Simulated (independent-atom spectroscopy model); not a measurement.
**Ion backscattering of SrFeO₂**

Material: SrFeO₂, density 5.264 g/cm³ (from a cell in the Crystallography Open Database). Calculated for a thin film: kinematic factor at the mean atomic weight, Rutherford cross section in the laboratory frame with L'Ecuyer screening, area = atoms × cross section. Energy loss, isotope splitting and nuclear resonances are left out, resolution is ideal, and atoms about as light as the ion give no peak.

Conditions: 1 MeV ⁴He ions, scattering angle 170°.

| energy (keV) | assignment | relative intensity | kinematic factor | cross section (b/sr) |
| --- | --- | --- | --- | --- |
| 362 | O | 7.9 | 0.3625 | 0.296 |
| 752 | Fe | 46.8 | 0.7520 | 3.49 |
| 834 | Sr | 100.0 | 0.8340 | 7.47 |

Question: How do the shares of the listed intensity compare with the atomic fractions?

Answer: Sr: 64.6 % of the intensity, 25.0 % of the atoms; Fe: 30.2 % of the intensity, 25.0 % of the atoms; O: 5.1 % of the intensity, 50.0 % of the atoms. The Rutherford cross section grows roughly as Z².
